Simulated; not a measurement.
The calculation used DFT PBE, scalar-relativistic, plane waves, PAW.

Structure of HfPRu:

```
Hf P Ru
1.0
     6.43624    0.00000    0.00000
    -3.21812    5.57395    0.00000
     0.00000    0.00000    3.78941
Hf P Ru
3 3 3
Cartesian
  -1.8798 3.2558 1.8947
  1.3384 2.3181 1.8947
  3.7595 0.0000 1.8947
  3.2181 1.8580 0.0000
  0.0000 3.7160 0.0000
  0.0000 0.0000 1.8947
  1.5827 0.0000 0.0000
  2.4268 4.2033 0.0000
  -0.7914 1.3707 0.0000
```

Cutoff 420 eV; k points 6×6×10 on the computed 9-atom cell (Γ-centred); Gaussian smearing, width 0.10 eV; no spin polarisation.

Levels along Γ–M–K–Γ–A–L–H–A | L–M | H–K, in eV from the Fermi level, sorted by energy at each point. Points in fractions of the primitive reciprocal vectors: Γ (0.000 0.000 0.000), M (0.500 0.000 0.000), K (0.333 0.333 0.000), A (0.000 0.000 0.500), L (0.500 0.000 0.500), H (0.333 0.333 0.500).
```tsv
point	k (1/Å, with 2π)	band 67	band 68	band 69	band 70	band 71	band 72	band 73
Γ	0.000	-2.13	-0.46	-0.06	-0.06	0.00	0.37	0.76
-	0.081	-2.08	-0.52	-0.09	-0.08	-0.07	0.39	0.87
-	0.161	-1.87	-0.68	-0.26	-0.16	-0.07	0.44	0.79
-	0.242	-1.68	-0.88	-0.47	-0.22	-0.06	0.47	0.61
-	0.322	-1.57	-1.07	-0.62	-0.23	-0.07	0.42	0.50
-	0.403	-1.58	-1.22	-0.65	-0.22	-0.17	0.23	0.64
-	0.483	-1.41	-1.34	-0.58	-0.39	-0.17	0.07	0.87
M	0.564	-1.42	-1.27	-0.54	-0.50	-0.15	0.00	1.00
-	0.610	-1.42	-1.26	-0.55	-0.50	-0.14	-0.02	0.99
-	0.657	-1.42	-1.22	-0.60	-0.51	-0.09	-0.07	0.96
-	0.703	-1.43	-1.17	-0.68	-0.52	-0.15	-0.01	0.92
-	0.750	-1.44	-1.09	-0.76	-0.54	-0.25	0.10	0.88
-	0.796	-1.26	-0.99	-0.85	-0.59	-0.35	0.23	0.84
-	0.843	-1.11	-0.93	-0.89	-0.66	-0.44	0.39	0.78
K	0.889	-1.00	-1.00	-0.77	-0.77	-0.48	0.49	0.73
-	0.982	-1.09	-1.06	-1.05	-0.51	-0.31	0.31	0.57
-	1.075	-1.23	-1.23	-1.05	-0.26	0.00	0.11	0.41
-	1.168	-1.41	-1.13	-0.87	-0.10	-0.06	0.29	0.36
-	1.261	-1.60	-0.97	-0.61	-0.14	-0.10	0.43	0.54
-	1.354	-1.81	-0.74	-0.33	-0.14	-0.11	0.45	0.75
-	1.447	-2.06	-0.54	-0.10	-0.09	-0.08	0.40	0.91
Γ	1.540	-2.13	-0.46	-0.06	-0.06	0.00	0.37	0.76
-	1.658	-1.86	-0.34	-0.13	-0.03	-0.03	0.41	0.86
-	1.777	-1.54	-0.38	-0.09	0.05	0.05	0.47	0.80
-	1.895	-1.35	-0.64	0.07	0.12	0.12	0.50	0.72
-	2.014	-1.30	-0.86	-0.24	-0.07	-0.07	0.52	0.94
-	2.132	-1.30	-1.04	-0.84	-0.41	-0.41	0.53	1.25
-	2.251	-1.36	-1.36	-1.14	-0.69	-0.69	0.53	1.38
A	2.369	-1.44	-1.44	-1.18	-0.78	-0.78	0.53	1.37
-	2.449	-1.45	-1.43	-1.20	-0.84	-0.82	0.54	1.33
-	2.530	-1.50	-1.40	-1.25	-0.98	-0.93	0.54	1.25
-	2.610	-1.62	-1.41	-1.32	-1.09	-1.03	0.54	1.18
-	2.691	-1.59	-1.50	-1.40	-1.13	-1.05	0.54	1.15
-	2.772	-1.56	-1.56	-1.46	-1.12	-1.03	0.54	1.14
-	2.852	-1.58	-1.56	-1.46	-1.10	-1.01	0.54	1.14
L	2.933	-1.59	-1.56	-1.46	-1.09	-1.01	0.54	1.14
-	2.979	-1.59	-1.55	-1.46	-1.09	-1.01	0.54	1.15
-	3.026	-1.58	-1.55	-1.47	-1.09	-1.01	0.54	1.18
-	3.072	-1.58	-1.54	-1.48	-1.09	-1.01	0.55	1.21
-	3.119	-1.57	-1.54	-1.49	-1.09	-1.02	0.56	1.25
-	3.165	-1.55	-1.53	-1.50	-1.08	-1.03	0.56	1.28
-	3.211	-1.54	-1.53	-1.52	-1.07	-1.04	0.57	1.30
H	3.258	-1.53	-1.53	-1.53	-1.05	-1.05	0.57	1.31
-	3.351	-1.54	-1.53	-1.52	-1.08	-1.03	0.56	1.29
-	3.444	-1.53	-1.52	-1.51	-1.10	-1.03	0.56	1.25
-	3.537	-1.56	-1.51	-1.45	-1.12	-1.05	0.55	1.21
-	3.630	-1.62	-1.43	-1.36	-1.11	-1.06	0.55	1.20
-	3.723	-1.53	-1.39	-1.27	-1.02	-0.97	0.55	1.24
-	3.816	-1.45	-1.42	-1.20	-0.86	-0.84	0.54	1.32
A	3.909	-1.44	-1.44	-1.18	-0.78	-0.78	0.53	1.37
L	3.909	-1.59	-1.56	-1.46	-1.09	-1.01	0.54	1.14
-	4.027	-1.84	-1.44	-1.43	-0.83	-0.78	0.52	1.12
-	4.146	-1.68	-1.35	-1.32	-0.42	-0.28	0.48	1.08
-	4.264	-1.61	-1.25	-1.03	-0.08	0.04	0.49	1.07
-	4.383	-1.58	-1.16	-0.73	-0.09	0.02	0.69	0.93
-	4.501	-1.42	-1.14	-0.49	-0.31	-0.17	0.54	0.89
-	4.619	-1.34	-1.24	-0.49	-0.40	-0.27	0.18	0.99
M	4.738	-1.42	-1.27	-0.54	-0.50	-0.15	0.00	1.00
H	4.738	-1.53	-1.53	-1.53	-1.05	-1.05	0.57	1.31
-	4.856	-1.58	-1.58	-1.47	-0.81	-0.81	0.58	1.29
-	4.975	-1.56	-1.56	-1.29	-0.38	-0.38	0.63	1.19
-	5.093	-1.47	-1.47	-1.02	-0.01	-0.01	0.72	0.99
-	5.212	-1.35	-1.35	-0.76	0.06	0.06	0.78	0.85
-	5.330	-1.23	-1.23	-0.59	-0.21	-0.21	0.62	0.87
-	5.448	-1.11	-1.11	-0.57	-0.57	-0.51	0.53	0.77
K	5.567	-1.00	-1.00	-0.77	-0.77	-0.48	0.49	0.73
```

Spin-orbit coupling is left out, which matters for the bands of heavy elements.

Cost: 1 run of about 7 core-minutes, on Arm Neoverse V1 (shared hosts).